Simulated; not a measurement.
**What strain does to SrHfN2 (R-3m)**

SrHfN2 (R-3m) from a database of computed structures, relaxed with r2SCAN. Space group R-3m (No. 166), trigonal; conventional cell a = 3.341 Å, c = 17.711 Å, 14.27 Å³ an atom. Sr has 6 N at 2.63 Å; Hf has 6 N at 2.26 Å; N has 3 Hf at 2.26 Å and 3 Sr at 2.63 Å.

The axes x, y and z are those of this cell:
```yaml
crystal:
  lattice:
    - [1.67060, 0.96452, 5.90375]
    - [-1.67060, 0.96452, 5.90375]
    - [0.00000, -1.92904, 5.90375]
  atoms:
    - { symbol: Sr, position: [0.00000, 0.00000, 0.00000] }
    - { symbol: Hf, position: [0.50000, 0.50000, 0.50000] }
    - { symbol: N, position: [0.23280, 0.23280, 0.23280] }
    - { symbol: N, position: [0.76720, 0.76720, 0.76720] }
```

Unstrained: The r2SCAN gap is indirect, 0.632 eV (Γ to F), below the direct gap of 1.232 eV at F. The HSE06 gap is indirect, 1.187 eV (Γ to F), below the direct gap of 1.850 eV at F. Meshes: r2SCAN 8×8×8, HSE06 6×6×6. Strains are changes of length per length. After each strain the atoms were relaxed again with r2SCAN in this cell and within any symmetry left, so distortions that break it or need a larger cell weren't tested; points keep the names that they have in the unstrained zone. Calculated for a static, non-magnetic cell.

Changes of the least gap in eV (an overlap counts as a negative gap):
```json
{"strain": "isotropic -2.45 % on every length", "volume change (%)": "-7.2", "space group": "R-3m", "r2SCAN": "-0.142", "HSE06": "-0.143", "energy rise, r2SCAN (meV/atom)": "43.7"}
{"strain": "epitaxial -4.94 % in the xy plane, free normal strain +1.96 %", "volume change (%)": "-7.9", "space group": "R-3m", "r2SCAN": "-0.432", "HSE06": "-0.437", "energy rise, r2SCAN (meV/atom)": "95.0"}
{"strain": "isotropic +3.14 % on every length", "volume change (%)": "+9.7", "space group": "R-3m", "r2SCAN": "+0.132", "HSE06": "+0.127", "energy rise, r2SCAN (meV/atom)": "59.8"}
{"strain": "uniaxial -0.68 % along y", "volume change (%)": "-0.7", "space group": "C2/m", "r2SCAN": "-0.056", "HSE06": "-0.055", "energy rise, r2SCAN (meV/atom)": "0.7"}
```

Isotropic -2.45 % on every length. HSE06: the gap goes from 1.187 to 1.045 eV (-0.143 eV); with r2SCAN the top three valence levels at Γ, grouped 2+1 from the top over 198 meV, become 2+1 over 166 meV. Stress change with r2SCAN, compression positive: xx +14.35, yy +14.35, zz +15.14 GPa. For HSE06, dE_g/d ln V = 1.9 eV over this step.

Epitaxial -4.94 % in the xy plane, free normal strain +1.96 %. HSE06: the gap goes from 1.187 to 0.750 eV (-0.437 eV); with r2SCAN the top three valence levels at Γ, grouped 2+1 from the top over 198 meV, become 2+1 over 516 meV. Stress change with r2SCAN, compression positive: xx +23.42, yy +23.42, zz -0.02 GPa.

Isotropic +3.14 % on every length. HSE06: the gap goes from 1.187 to 1.314 eV (+0.127 eV); with r2SCAN the top three valence levels at Γ, grouped 2+1 from the top over 198 meV, become 2+1 over 231 meV. Stress change with r2SCAN, compression positive: xx -12.68, yy -12.68, zz -12.85 GPa. For HSE06, dE_g/d ln V = 1.4 eV over this step.

Uniaxial -0.68 % along y, other directions held. HSE06: the gap goes from 1.187 to 1.132 eV (-0.055 eV); the F points, equivalent before, split by 27 meV, and the conduction bottom lies at those like (1/2, 1/2, 0); with r2SCAN the top three valence levels at Γ, grouped 2+1 from the top over 198 meV, become 1+1+1 over 227 meV. Stress change with r2SCAN, compression positive: xx +0.58, yy +2.36, zz +0.51, yz -0.09 GPa.

The runs are scalar-relativistic, without spin-orbit coupling.

The splittings at Γ are without spin-orbit coupling, which regroups them where it is of like size.

Wall times with 4 atoms in the input: r2SCAN single point (5 runs), 3.6 to 8.5 s each; HSE06 single point (5 runs), 76 s to 1.7 min each. They ran on 4 threads of Arm Neoverse V2. Launch command: `dft run input.yaml --threads 4 --pin off --max-ram 4608MiB --backend cpu --events-out ev --progress --plain --runs-dir out`. This isn't a like-for-like benchmark. The hosts were shared with other jobs. The program was a development build.
